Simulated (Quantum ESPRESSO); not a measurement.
# YSb under changes of volume

One of the cells (29.647 Å³/atom); the others are scaled copies at fixed shape and fractional positions:

```
CELL_PARAMETERS angstrom
0.00000 3.09500 3.09500
3.09500 0.00000 3.09500
3.09500 3.09500 0.00000
ATOMIC_POSITIONS crystal
Sb 0.00000 0.00000 0.00000
Y 0.50000 0.50000 0.50000
```

```yaml
Program: Quantum ESPRESSO 7.5
Functional: r2SCAN
Potentials_or_basis: SG15 PBE 1.2
Cutoff: 952 eV
Density_cutoff: 3810 eV
k_mesh: 5 × 5 × 5
Occupations: fermi-dirac, width 0.05 eV
Spin: no spin polarisation
```

```csv
volume (Å³/atom),energy over the lowest point (meV/atom),pressure (GPa)
27.868,16.18,3.8
28.461,5.19,2.1
29.054,0.00,0.7
29.647,?,?
30.240,4.81,-1.9
30.833,13.84,-3.0
31.426,26.73,-4.0
```

Q: What does the run at 29.647 Å³/atom give?

A: Energy over the lowest point 0.04 meV/atom; pressure -0.7 GPa.

Worked out: A Birch-Murnaghan fit of order 3 (a polynomial in V^(-2/3)) to the other rows has its minimum at 29.34 Å³/atom with B0 = V·E''(V) = 66 GPa and B' = 4.1. It gives 0.04 meV/atom at 29.647 Å³/atom, against the run's 0.04, and -dE/dV = -0.7 GPa, against -0.7.

Energies are extrapolated to zero smearing.

Caveats: the potentials were made for another functional, which shifts forces and pressure.

Cost: 7 timed runs behind this (r2SCAN single point; inputs of 2 atoms) took 40 to 50 s of wall time each (median 41 s), on 4 MPI ranks of Intel Xeon 6975P-C (Granite Rapids). Launch command: `OMP_NUM_THREADS=1 mpirun -n 4 pw.x -nk 2 -in pw.in > pw.out`. The hosts were shared with other jobs.
